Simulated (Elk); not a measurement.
Band structure of Sb

```
Sb
1.0
    -4.03001    4.03001    2.02549
     4.03001   -4.03001    2.02549
     4.03001    4.03001   -2.02549
Sb
4
Direct
  0.84874 0.65126 0.50000
  0.34874 0.84874 0.19747
  0.15126 0.34874 0.50000
  0.65126 0.15126 0.80253
```

Atoms are numbered in the order listed.

Conventional cell: a = 8.060 Å, b = 8.060 Å, c = 4.051 Å, α = 90.00°, β = 90.00°, γ = 90.00°. Around Sb (atom 1) lie 7 Sb at 3.03 to 3.45 Å.

Structure from Materials Project entry mp-567144 (possibly hypothetical), not relaxed further.

Spin–orbit coupling is left out, though it moves levels of the heavy atoms by tenths of an eV or more.

Computed with DFT, PBE, all-electron APW+lo, Dirac cores, scalar-relativistic bands (Elk 11.2.3 with local patches).

Sampling and basis: a Γ-centred 9×9×9 k mesh, Fermi–Dirac smearing of 0.0272 eV, R·Kmax = 8 on the mean sphere radius, lmax = 10, no spin polarisation; no run of a second program bears this one out, and levels, gaps and moments can depend on Elk's basis and start.

Points in fractions of the reciprocal vectors of this cell: Γ (0, 0, 0), X (0, 0, 0.5), M (-0.5, 0.5, 0.5), Z (0.313, 0.313, -0.313), Z0 (-0.313, 0.687, 0.313), P (0.25, 0.25, 0.25). The path joins them by straight lines in the order Γ–X–M–Γ–Z–Z0–M–X–P; legs that retrace an earlier one aren't tabulated. Energies are in eV from the Fermi level.

Problem. List the levels at Z between -14 and 8 eV.

Solution. -9.89, -9.51 (×2), -9.02, -4.31, -2.95, -2.89 (×2), -0.89, -0.13 (×2), -0.07, 1.05, 3.38, 3.91 (×2), 6.23, 6.66, 6.70 (×2), 6.88.

Problem. List the levels at Γ between -14 and 8 eV.

Solution. -12.52, -9.16, -7.94 (×2), -4.81, -1.60, -1.15 (×2), -1.05, -0.96 (×2), -0.38, 2.60 (×2), 3.37, 3.46, 5.72, 6.78, 7.12 (×2).

Problem. List the levels at M between -14 and 8 eV.

Solution. -11.03, -10.63 (×2), -5.23, -4.30, -2.89, -1.36 (×2), 0.11, 0.75, 1.76, 1.95 (×2), 2.04 (×2), 2.84, 3.84, 5.07, 5.66, 6.49 (×2), 6.77.

Problem. What is the band gap?

Solution. none: bands cross the Fermi level, a metal.

Run time: the Elk run behind this (4 atoms in its input) took 6.5 min (wall time) on one thread of Arm Neoverse V2. Command: `OMP_NUM_THREADS=1 elk`. The host was shared with other jobs.
